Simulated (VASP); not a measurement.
# Mo4P3 in VASP: a series of runs, part 2 of 2

VASP 6.6.1.

### Step 4. Density of states, PBE+U

Contents of POSCAR:

```
Mo4P3
1.0
    3.2230000534      0.0000000000      0.0000000000
   -1.6115000267      2.7911999227      0.0000000000
    0.0000000000      0.0000000000     24.5730000000
Mo P
4 3
Direct
    0.0000000000      0.0000000000      0.3052130387
    0.0000000000      0.0000000000      0.4350710129
    0.0000000000      0.0000000000      0.5649289871
    0.0000000000      0.0000000000      0.6947869613
    0.3333333333      0.6666666666      0.3701420258
    0.3333333333      0.6666666666      0.5000000000
    0.3333333333      0.6666666666      0.6298579742
```

Contents of INCAR.step1:

```
PREC = Accurate
ENCUT = 520
EDIFF = 1E-7
ISMEAR = -1
SIGMA = 0.05
LREAL = F
LASPH = T
NELM = 80
ALGO = Fast
ISIF = 2
LWAVE = F
LCHARG = T
LMAXMIX = 4
LDAU = T
LDAUTYPE = 2
LDAUL = 2 -1
LDAUU = 5 0
LDAUJ = 0 0
LDAUPRINT = 1
LDIPOL = T
IDIPOL = 3
DIPOL = 0.5 0.5 0.500
GGA = PE
```

Contents of KPOINTS.step1:

```
Automatic mesh
0
Gamma
  7 7 1
```

Contents of INCAR.step2:

```
PREC = Accurate
ENCUT = 520
EDIFF = 1E-7
ISMEAR = -5
SIGMA = 0.05
LREAL = F
LASPH = T
NELM = 80
ALGO = Fast
ISIF = 2
LWAVE = F
LCHARG = F
LMAXMIX = 4
LDAU = T
LDAUTYPE = 2
LDAUL = 2 -1
LDAUU = 5 0
LDAUJ = 0 0
LDAUPRINT = 1
LDIPOL = T
IDIPOL = 3
DIPOL = 0.5 0.5 0.500
GGA = PE
LORBIT = 10
NEDOS = 1001
ICHARG = 11
```

Contents of KPOINTS.step2:

```
Automatic mesh
0
Gamma
  11 11 1
```

Potentials or basis: VASP PAW PBE potentials, release 64 (Mo_sv, P).

Command:

```
$ cat potpaw_PBE.64/Mo_sv/POTCAR potpaw_PBE.64/P/POTCAR > POTCAR
$ cp INCAR.step1 INCAR
$ cp KPOINTS.step1 KPOINTS
$ mpirun -np 1 vasp_std > vasp.out
$ cp INCAR.step2 INCAR
$ cp KPOINTS.step2 KPOINTS
$ mpirun -np 1 vasp_std > vasp.out
```

OUTCAR:

```text
PREC = Accurate
   ENCUT = 520
   EDIFF = 1E-7
   ISMEAR = -5
   LREAL = F
   LASPH = T
   NELM = 80
   ISIF = 2
   GGA = PE
   LORBIT = 10
   ICHARG = 11

 ion  position               nearest neighbor table
   1  0.000  0.000  0.305-   5 2.45   5 2.45   5 2.45   2 3.19
   2  0.000  0.000  0.435-   6 2.45   5 2.45   6 2.45   6 2.45   5 2.45   5 2.45   3 3.19   1 3.19

   3  0.000  0.000  0.565-   6 2.45   7 2.45   6 2.45   6 2.45   7 2.45   7 2.45   2 3.19   4 3.19

   4  0.000  0.000  0.695-   7 2.45   7 2.45   7 2.45   3 3.19
   5  0.333  0.667  0.370-   1 2.45   2 2.45   1 2.45   1 2.45   2 2.45   2 2.45
   6  0.333  0.667  0.500-   2 2.45   3 2.45   2 2.45   3 2.45   2 2.45   3 2.45
   7  0.333  0.667  0.630-   4 2.45   3 2.45   4 2.45   4 2.45   3 2.45   3 2.45

  LATTYP: Found a hexagonal cell.
 ALAT       =     3.2230000534
 C/A-ratio  =     7.6242629826

  Lattice vectors:

 A1 = (   3.2230000534,   0.0000000000,   0.0000000000)
 A2 = (  -1.6115000267,   2.7911999227,   0.0000000000)
 A3 = (   0.0000000000,   0.0000000000,  24.5730000000)

Analysis of symmetry for initial positions (statically):
=====================================================================
 Subroutine PRICEL returns:
 Original cell was already a primitive cell.

 Routine SETGRP: Setting up the symmetry group for a
 hexagonal supercell.

 Subroutine GETGRP returns: Found 12 space group operations
 (whereof 12 operations were pure point group operations)
 out of a pool of 24 trial point group operations.

The static configuration has the point symmetry D_3h.

Analysis of symmetry for dynamics (positions and initial velocities):
=====================================================================
 Subroutine PRICEL returns:
 Original cell was already a primitive cell.

[... 287 lines left out ...]
 dipolmoment           0.000000      0.000000      0.000000 electrons x Angstroem

 Free energy of the ion-electron system (eV)
  ---------------------------------------------------
  ext. energy  EPLUGINS =         0.00000000
  ---------------------------------------------------
  free energy    TOTEN  =       -36.71177952 eV

  energy without entropy =      -36.71177952  energy(sigma->0) =      -36.71177952

 E-fermi :   3.2486     XC(G=0):  -6.8143

 val. band max:        3.2547277011   @ k =   0.4545   0.0909   0.0000
 cond. band min:       3.2763937378   @ k =   0.2727   0.0909   0.0000
 fundamental gap:      0.0216660367
 Fermi energy:         3.2485782861

 k-point     1 :       0.0000    0.0000    0.0000
  band No.  band energies     occupation
      1     -58.1056      2.00000
      2     -58.0956      2.00000
      3     -58.0396      2.00000
      4     -58.0396      2.00000
      5     -32.4400      2.00000
      6     -32.3606      2.00000
[... 709 lines left out ...]
     41       5.6632      0.00000
     42       6.0861      0.00000

------------------------ aborting loop because EDIFF is reached ----------------------------------------

 vacuum level on the upper side and lower side of the slab       (xc-potential included)        -0.100        -0.100

  FORCE on cell =-STRESS in cart. coord.  units (eV):
  Direction    XX          YY          ZZ          XY          YZ          ZX
  --------------------------------------------------------------------------------------
  -------------------------------------------------------------------------------------
  Total       -4.6314926     -4.6314926      1.4735755      0.0000000      0.0000000      0.0000000
  in kB      -33.5677412    -33.5677413     10.6800564      0.0000000      0.0000000      0.0000000
  external PRESSURE =     -18.8184754 kB  Pullay stress =       0.0000000 kB

 VOLUME and BASIS-vectors are now :
 -----------------------------------------------------------------------------
  energy-cutoff  :      520.00
  volume of cell :      221.06
      direct lattice vectors                 reciprocal lattice vectors
     3.223000053  0.000000000  0.000000000     0.310269930  0.179134427  0.000000000
    -1.611500027  2.791199923  0.000000000     0.000000000  0.358268855  0.000000000
     0.000000000  0.000000000 24.573000000     0.000000000  0.000000000  0.040695072

 POSITION                                       TOTAL-FORCE (eV/Angst)
 -----------------------------------------------------------------------------------
      0.00000      0.00000      7.50000        -0.000000     -0.000000      1.213424
      0.00000      0.00000     10.69100         0.000000      0.000000      0.561276
      0.00000      0.00000     13.88200         0.000000      0.000000     -0.561276
      0.00000      0.00000     17.07300        -0.000000     -0.000000     -1.213424
     -0.00000      1.86080      9.09550        -0.000000      0.000000     -2.421311
     -0.00000      1.86080     12.28650        -0.000000     -0.000000      0.000000
     -0.00000      1.86080     15.47750        -0.000000      0.000000      2.421311
 -----------------------------------------------------------------------------------
    total drift:                               -0.000149      0.000086      0.000000

  FREE ENERGIE OF THE ION-ELECTRON SYSTEM (eV)
  ---------------------------------------------------
  free  energy   TOTEN  =       -36.7117795202 eV

  energy  without entropy=      -36.7117795202  energy(sigma->0) =      -36.71177952

 vacuum level on the upper side and lower side of the slab         7.424         7.424

 total charge

# of ion       s       p       d       tot
------------------------------------------
    1        2.278   6.127   3.770  12.175
    2        2.285   6.203   4.032  12.519
    3        2.285   6.203   4.032  12.519
    4        2.278   6.127   3.770  12.175
    5        1.011   1.488   0.000   2.499
    6        1.014   1.507   0.000   2.521
    7        1.011   1.488   0.000   2.499
--------------------------------------------------
tot         12.162  29.142  15.604  56.907
```

OUTCAR.step1:

```text
PREC = Accurate
   ENCUT = 520
   EDIFF = 1E-7
   ISMEAR = -1
   LREAL = F
   LASPH = T
   NELM = 80
[... 728 lines left out ...]
     -0.00000      1.86080     12.28650         0.000000      0.000000      0.000000
     -0.00000      1.86080     15.47750         0.000000      0.000000      2.333806
 -----------------------------------------------------------------------------------
    total drift:                                0.000000      0.000000     -0.000000

  FREE ENERGIE OF THE ION-ELECTRON SYSTEM (eV)
  ---------------------------------------------------
  free  energy   TOTEN  =       -36.6980921018 eV

  energy  without entropy=      -36.6454847053  energy(sigma->0) =      -36.67178840

 vacuum level on the upper side and lower side of the slab         7.425         7.425
```

OSZICAR.step1:

```text
N       E                     dE             d eps       ncg     rms          rms(c)
DAV:   1     0.710340930509E+03    0.71034E+03   -0.41824E+04   808   0.151E+03
DAV:   2    -0.669868642081E+01   -0.71704E+03   -0.70421E+03   786   0.423E+02
DAV:   3    -0.407169569500E+02   -0.34018E+02   -0.33353E+02   896   0.775E+01
[... 32 lines left out ...]
RMM:  36    -0.366980915306E+02   -0.21470E-06   -0.21446E-06   356   0.596E-04    0.788E-05
RMM:  37    -0.366980917335E+02   -0.20293E-06   -0.19939E-06   270   0.450E-04    0.111E-04
RMM:  38    -0.366980918733E+02   -0.13972E-06   -0.14142E-06   256   0.426E-04    0.107E-04
RMM:  39    -0.366980920042E+02   -0.13096E-06   -0.13061E-06   230   0.364E-04    0.161E-04
RMM:  40    -0.366980921018E+02   -0.97539E-07   -0.97916E-07   291   0.450E-04
   1 F= -.36698092E+02 E0= -.36671788E+02  d E =-.526074E-01
```

Run time: 2.8 min. Hardware: 1 thread of Intel Xeon 6975P-C (Granite Rapids), shared host; peak memory 0.35 GiB.

Results:

| Property | Result |
| --- | --- |
| Valence electrons inside the program's atomic spheres | Mo 12.18, 12.52; P 2.50, 2.52 |

Levels at points of the mesh, in eV from the Fermi level:
```
           k point  band 33  band 34  band 35  band 36  band 37  band 38
(0.00, 0.00, 0.00)    -0.80    -0.40    -0.40    -0.17    -0.03     0.15
```

States per cell in windows of 1 eV (zero at the Fermi level; states under -8 eV left out):
```
from (eV)  total  Mo1_d  Mo4_d  Mo2_d  Mo3_d  P6_p  P5_p
     -8.0   0.04   0.00   0.00   0.00   0.00  0.00  0.00
     -7.0   2.93   0.06   0.06   0.23   0.23  0.32  0.18
     -6.0   3.88   0.13   0.13   0.34   0.34  0.26  0.32
     -5.0   3.68   0.20   0.20   0.39   0.39  0.21  0.33
     -4.0   5.81   0.39   0.39   0.72   0.72  0.49  0.42
     -3.0   3.38   0.29   0.29   0.56   0.56  0.16  0.21
     -2.0   7.00   1.08   1.08   1.01   1.01  0.07  0.05
     -1.0   7.28   1.66   1.66   0.73   0.73  0.02  0.03
      0.0   3.51   0.77   0.77   0.44   0.44  0.06  0.03
      1.0   4.81   1.04   1.04   0.55   0.55  0.05  0.06
      2.0   4.96   0.91   0.91   0.93   0.93  0.09  0.06
      3.0   0.00   0.00   0.00   0.00   0.00  0.00  0.00
      4.0   0.00   0.00   0.00   0.00   0.00  0.00  0.00
      5.0   0.00   0.00   0.00   0.00   0.00  0.00  0.00
```

Eigenvalues of the final occupation matrices:
| site | spin | trace | eigenvalues |
| --- | --- | --- | --- |
| site 1 d | 1 | 1.90 | 0.18 0.35 0.35 0.51 0.51 |
| site 1 d | 2 | 1.90 | 0.18 0.35 0.35 0.51 0.51 |
| site 2 d | 1 | 2.05 | 0.29 0.38 0.38 0.50 0.50 |
| site 2 d | 2 | 2.05 | 0.29 0.38 0.38 0.50 0.50 |
| site 3 d | 1 | 2.05 | 0.29 0.38 0.38 0.50 0.50 |
| site 3 d | 2 | 2.05 | 0.29 0.38 0.38 0.50 0.50 |
| site 4 d | 1 | 1.90 | 0.18 0.35 0.35 0.51 0.51 |
| site 4 d | 2 | 1.90 | 0.18 0.35 0.35 0.51 0.51 |

Caveat: U without spin polarisation on a metal has little footing; the U is typed as a test and isn't derived for this compound; tetrahedron occupations give inexact forces and stress in metals.
